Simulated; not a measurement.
The system is Ta2O5.

```xyz
7
Lattice="3.7505 0.0000 0.0000 0.0000 3.9749 0.0000 0.0000 0.0000 6.2170" Properties=species:S:1:pos:R:3 pbc="T T T"
Ta    0.0000    0.0000    0.0000
Ta    1.8753    0.0000    3.1085
O     0.0000    1.9875    0.0000
O     1.8753    0.0000    0.0000
O     1.8753    1.9875    3.1085
O     0.0000    0.0000    4.2338
O     0.0000    0.0000    1.9832
```

The cell isn't the ideal one: strained by +2 %.

- Program: an electronic-structure code
- Task: relaxation of the atoms
- Functional: PBE
- Potentials or basis: built-in PAW
- Cutoff: 420 eV (not typed: the program's choice for these potentials)
- k mesh: 5 × 5 × 4
- Occupations: fermi-dirac, width 0.05 eV
- Spin: no spin polarisation

At the start: volume 13.24 Å³/atom.

Task: Where does the relaxation end?

Result: Over 4 steps the energy falls by 2.4 meV/atom; space group Pmmm (No. 47, to 0.05 Å).

Step by step:
| step | energy change (eV) | largest force (eV/Å) |
| --- | --- | --- |
| 1 | 0.0000 | 0.8522 |
| 2 | -0.0155 | 0.2233 |
| 3 | -0.0167 | 0.0022 |
| 4 | -0.0167 | 0.0022 |

Final structure:
```cif
data_structure
_symmetry_space_group_name_H-M 'P 1'
_symmetry_Int_Tables_number 1
_cell_length_a 3.7505
_cell_length_b 3.9749
_cell_length_c 6.2170
_cell_angle_alpha 90.000
_cell_angle_beta 90.000
_cell_angle_gamma 90.000
_cell_volume 92.68
loop_
_atom_site_label
_atom_site_type_symbol
_atom_site_fract_x
_atom_site_fract_y
_atom_site_fract_z
_atom_site_occupancy
Ta1 Ta 0.00000 0.00000 0.00000 1
Ta2 Ta 0.50000 0.00000 0.50000 1
O1 O 0.00000 0.50000 0.00000 1
O2 O 0.50000 0.00000 0.00000 1
O3 O 0.50000 0.50000 0.50000 1
O4 O 0.00000 0.00000 0.67786 1
O5 O 0.00000 0.00000 0.32214 1
```

Caveat: the pressure holds a Pulay correction of +0.6 GPa for the finite cutoff; the thresholds are loose for stress.

Cost: the PBE relaxation behind this (7 atoms in its input) took 5.9 s of wall time on 4 threads of Arm Neoverse V1, with a peak memory of 0.44 GiB. Command: `dft run input.yaml --threads 4 --pin off --max-ram 11264MiB --backend cpu --events-out ev --progress --plain --runs-dir out`. The host was shared with other jobs. The program was a development build.
